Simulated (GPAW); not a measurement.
# SiC (Moissanite 3C) (F-43m) in GPAW: a series of runs, part 2 of 2

GPAW 26.7.0.

### Step 3. Band structure, LDA

File run.py:

```python
from ase.dft.bandgap import bandgap
from ase.io import read, write
from ase.units import GPa
from gpaw import GPAW, PW

atoms = read('SiC.cif')

calc = GPAW(mode=PW(800),
            xc='LDA',
            kpts={'size': (10, 10, 10), 'gamma': True},
            occupations={'name': 'fermi-dirac', 'width': 0.05},
            nbands=11,
            convergence={'density': 1e-05, 'energy': 1e-05},
            maxiter=150,
            txt='gpaw.txt')
atoms.calc = calc
energy = atoms.get_potential_energy()
forces = atoms.get_forces()
stress = atoms.get_stress()
calc.write('gs.gpw')
write('result.traj', atoms)
print(f'Energy: {energy:.6f} eV')
print('Forces (eV/A):')
print(forces.round(4))
print('Stress (GPa):', (stress / GPa).round(3))
print('Fermi level:', round(calc.get_fermi_level(), 4), 'eV')
print(f'Gap: {bandgap(calc)[0]:.4f} eV, direct: {bandgap(calc, direct=True)[0]:.4f} eV')

path = atoms.cell.bandpath('GXWKGLUWLK,UX', npoints=100, eps=1e-4)
bs_calc = calc.fixed_density(kpts=path, symmetry='off', nbands=19,
                             convergence={'bands': 'CBM+6.0', 'eigenstates': 1e-6}, txt='bands.txt')
bs = bs_calc.band_structure()
bs.write('bs.json')
print(f'Gap on the path: {bandgap(bs_calc)[0]:.4f} eV')
```

File SiC.cif:

```cif
data_SiC
_cell_length_a 3.08157135
_cell_length_b 3.08157135
_cell_length_c 3.08157135
_cell_angle_alpha 60.00000000
_cell_angle_beta 60.00000000
_cell_angle_gamma 60.00000000
_space_group_name_H-M_alt 'P1'
_space_group_name_Hall 'P 1'
_space_group_IT_number 1
loop_
_space_group_symop_operation_xyz
'x,y,z'
loop_
_atom_site_label
_atom_site_type_symbol
_atom_site_symmetry_multiplicity
_atom_site_Wyckoff_symbol
_atom_site_fract_x
_atom_site_fract_y
_atom_site_fract_z
_atom_site_occupancy
Si1 Si 1 a 0.0000000000 0.0000000000 0.0000000000 1
C1 C 1 a 0.7500000000 0.7500000000 0.7500000000 1
```

Potentials or basis: the program's PAW data sets (release 1.2.1) made for this functional, pw.

Started as:

```console
$ OMP_NUM_THREADS=1 python run.py
```

The run converged. Its results:

```
Free energy             : -16.5998 eV
Pressure                : -3.3 GPa
Band gap on the k mesh  : 1.31 eV, indirect (least direct gap 4.51 eV)
Band gap along the path : 1.31 eV, indirect (least direct gap 4.51 eV)
```

Levels at the corners of the path, in eV from the valence-band top:
| point | band 1 | band 2 | band 3 | band 4 | band 5 | band 6 | band 7 | band 8 |
| --- | --- | --- | --- | --- | --- | --- | --- | --- |
| Γ | -15.33 | 0.00 | 0.00 | 0.00 | 6.33 | 7.20 | 7.20 | 7.20 |
| X | -10.23 | -7.82 | -3.19 | -3.19 | 1.31 | 4.19 | 13.84 | 13.84 |
| W | -9.98 | -7.03 | -5.02 | -4.72 | 5.14 | 9.36 | 9.38 | 9.62 |
| K | -10.22 | -7.29 | -5.58 | -2.60 | 3.04 | 7.66 | 11.73 | 12.32 |
| Γ | -15.33 | 0.00 | 0.00 | 0.00 | 6.33 | 7.20 | 7.20 | 7.20 |
| L | -11.71 | -8.56 | -1.05 | -1.05 | 5.39 | 7.14 | 7.14 | 9.97 |
| U | -10.22 | -7.29 | -5.58 | -2.60 | 3.04 | 7.66 | 11.73 | 12.32 |
| W | -9.98 | -7.03 | -5.02 | -4.72 | 5.14 | 9.36 | 9.38 | 9.62 |
| L | -11.71 | -8.56 | -1.05 | -1.05 | 5.39 | 7.14 | 7.14 | 9.97 |
| K | -10.22 | -7.29 | -5.58 | -2.60 | 3.04 | 7.66 | 11.73 | 12.32 |
| U | -10.22 | -7.29 | -5.58 | -2.60 | 3.04 | 7.66 | 11.73 | 12.32 |
| X | -10.23 | -7.82 | -3.19 | -3.19 | 1.31 | 4.19 | 13.84 | 13.84 |

### Step 4. Band structure, optPBE-vdW

File run.py:

```python
from ase.dft.bandgap import bandgap
from ase.io import write
from ase.spacegroup import crystal
from gpaw import GPAW, PW

# Si 4a
# C 4c
atoms = crystal(['Si', 'C'],
                basis=[[0.0, 0.0, 0.0],
                       [0.25, 0.25, 0.25]],
                spacegroup=216, setting=1,  # F-43m
                cellpar=[4.358, 4.358, 4.358, 90.0, 90.0, 90.0],
                primitive_cell=True)

calc = GPAW(mode=PW(800),
            xc={'name': 'optPBE-vdW', 'backend': 'libvdwxc'},
            kpts={'size': (10, 10, 10), 'gamma': True},
            occupations={'name': 'fermi-dirac', 'width': 0.05},
            nbands=11,
            convergence={'density': 1e-05, 'energy': 1e-05},
            maxiter=150,
            txt='gpaw.txt')
atoms.calc = calc
energy = atoms.get_potential_energy()
forces = atoms.get_forces()
calc.write('gs.gpw')
write('result.traj', atoms)
print(f'Energy: {energy:.6f} eV')
print('Forces (eV/A):')
print(forces.round(4))
print('Fermi level:', round(calc.get_fermi_level(), 4), 'eV')
print(f'Gap: {bandgap(calc)[0]:.4f} eV, direct: {bandgap(calc, direct=True)[0]:.4f} eV')

path = atoms.cell.bandpath('GXWKGLUWLK,UX', npoints=60, eps=1e-4)
bs_calc = calc.fixed_density(kpts=path, symmetry='off', nbands=19,
                             convergence={'bands': 'CBM+6.0', 'eigenstates': 1e-6}, txt='bands.txt')
bs = bs_calc.band_structure()
bs.write('bs.json')
print(f'Gap on the path: {bandgap(bs_calc)[0]:.4f} eV')
```

Potentials or basis: GPAW PAW data sets (gpaw-data 1.2.1), pw.

Started as:

```console
$ OMP_NUM_THREADS=1 python run.py
```

The run converged. Its results:

| Item | Value |
| --- | --- |
| Free energy | -25.5622 eV |
| Band gap on the k mesh | 1.53 eV, indirect (least direct gap 4.69 eV) |
| Band gap along the path | 1.53 eV, indirect (least direct gap 4.69 eV) |

Levels at the corners of the path, in eV from the valence-band top:
| point | band 1 | band 2 | band 3 | band 4 | band 5 | band 6 | band 7 | band 8 |
| --- | --- | --- | --- | --- | --- | --- | --- | --- |
| Γ | -15.32 | 0.00 | 0.00 | 0.00 | 6.41 | 7.38 | 7.38 | 7.38 |
| X | -10.34 | -7.73 | -3.15 | -3.15 | 1.53 | 4.47 | 14.08 | 14.08 |
| W | -10.12 | -6.97 | -4.92 | -4.61 | 5.33 | 9.52 | 9.55 | 9.92 |
| K | -10.35 | -7.21 | -5.46 | -2.57 | 3.26 | 7.88 | 11.92 | 12.54 |
| Γ | -15.32 | 0.00 | 0.00 | 0.00 | 6.41 | 7.38 | 7.38 | 7.38 |
| L | -11.79 | -8.45 | -1.04 | -1.04 | 5.55 | 7.32 | 7.32 | 10.25 |
| U | -10.35 | -7.21 | -5.46 | -2.57 | 3.26 | 7.88 | 11.92 | 12.54 |
| W | -10.12 | -6.97 | -4.92 | -4.61 | 5.33 | 9.52 | 9.55 | 9.92 |
| L | -11.79 | -8.45 | -1.04 | -1.04 | 5.55 | 7.32 | 7.32 | 10.25 |
| K | -10.35 | -7.21 | -5.46 | -2.57 | 3.26 | 7.88 | 11.92 | 12.54 |
| U | -10.35 | -7.21 | -5.46 | -2.57 | 3.26 | 7.88 | 11.92 | 12.54 |
| X | -10.34 | -7.73 | -3.15 | -3.15 | 1.53 | 4.47 | 14.08 | 14.08 |

Caveat: the PAW data sets were made with another functional, which shifts forces and pressure a little.

### Step 5. Summary

| level | potentials or basis | cutoff (eV) | band points | grid spacing | gap on the mesh (eV) |
| --- | --- | --- | --- | --- | --- |
| PBE | GPAW PAW data sets (gpaw-data 1.2.1), lcao:dzp | - | 100 | 0.16 Å | 1.38 |
| LDA | the program's PAW data sets (release 1.2.1) made for this functional, pw | 800 | 100 | - | 1.31 |
| optPBE-vdW | GPAW PAW data sets (gpaw-data 1.2.1), pw | 800 | 60 | - | 1.53 |

Alike in all rows: task band structure; no spin polarisation; cell as given; k mesh 10 × 10 × 10; smearing fermi-dirac 0.05 eV.

Caveats: the real-space grid adds noise to forces (some runs); the basis of atomic orbitals isn't converged, which shifts pressures, moduli and gaps (some runs); the PAW data sets were made with another functional, which shifts forces and pressure a little (some runs).

Absolute energies hang on the potentials; compare differences alone.

### Step 6. Against experiment

Step 2. Measured gap of SiC: 2.4 eV (indirect; quoted in “Insight into the structural, elastic and electronic properties of a new orthorhombic 6O-SiC polytype”, 2020, pmc:7200658). This calculation gives 1.38 eV (-1.02 eV). The value is that of PBE in an atomic basis (GPAW PAW data sets (gpaw-data 1.2.1), lcao:dzp), whose error adds to the functional's,, without temperature or zero-point motion. Semilocal functionals fall short of measured gaps as a rule.

Step 3. A measured gap of SiC is 2.4 eV (indirect; quoted in “Insight into the structural, elastic and electronic properties of a new orthorhombic 6O-SiC polytype”, 2020, pmc:7200658); the calculated 1.31 eV misses it by -1.09 eV. The value is that of LDA, without temperature or zero-point motion. Semilocal functionals fall short of measured gaps as a rule.

Step 4. Measured gap of SiC: 2.4 eV (indirect; quoted in “Insight into the structural, elastic and electronic properties of a new orthorhombic 6O-SiC polytype”, 2020, pmc:7200658). This calculation gives 1.53 eV (-0.87 eV). The value is that of optPBE-vdW, without temperature or zero-point motion.
